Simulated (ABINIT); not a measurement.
Runs of ABINIT 10.8.3 (patched build) on NbRu. The structure is monoclinic, space group C2/m (No. 12). Conventional cell: a = 4.658 Å, b = 3.274 Å, c = 4.237 Å, α = 90.00°, β = 90.20°, γ = 90.00°. Ru (site symmetry 2/m) has 4 Nb at 2.68 Å and 4 Ru at 2.85 Å as nearest neighbours. Nb (site symmetry 2/m) has 4 Ru at 2.68 Å and 4 Nb at 2.85 Å as nearest neighbours. The cell comes from a database or a generator and needn't be the stable form of this composition.

```csv
task,level,potentials or basis,cell,cell freedom (optcell),cutoff smearing ecutsm (Ha),optimiser (ionmov),force stop (Ha/bohr),gap on the mesh (eV),pressure (GPa),relaxed volume (Å³/atom)
relaxation of cell and atoms,LDA,JTH PAW LDA v2.0,relaxed,2,0.5,22,0.0005,none,-0.1,15.12
single point,PBE,JTH PAW PBE v2.0,as given,-,-,-,-,none,-2.9,-
relaxation of cell and atoms,PBEsol,JTH PAW PBE v2.0,relaxed,2,0.5,22,0.0005,none,0.0,(a)
single point,PBE,JTH PAW PBE v2.0,"atoms moved at random, drawn with an rms of 0.05 Å",-,-,-,-,none,-2.9,-
```

Alike in all rows: no spin polarisation; k mesh 10 × 10 × 6; cutoff (eV) 435; smearing fermi-dirac 0.05 eV.

**Question.** Fill in the values left out.

**Answer.** (a) 15.43.

Caveats: the PAW data sets were made with another functional, which shifts forces and pressure a little (some runs).

A k mesh can miss the band edges, and the runs leave out spin-orbit coupling on Nb, Ru.

A gap of «none» marks a metal or a gap under the smearing width.

Wall time of the runs with 2 atoms in the input: PBE single point (2 runs), 1.8 to 3.1 min each on one thread of Arm Neoverse N1; LDA cell relaxation, 3.7 min on one thread of AMD EPYC 9R45 (Zen 5); PBEsol cell relaxation, 3.8 min on one thread of AMD EPYC 9R45 (Zen 5). Launch command of the longest: `abinit run.abi > log 2>&1`. The times give a sense of scale, and aren't a controlled comparison. The hosts were shared with other jobs, which can slow a run.
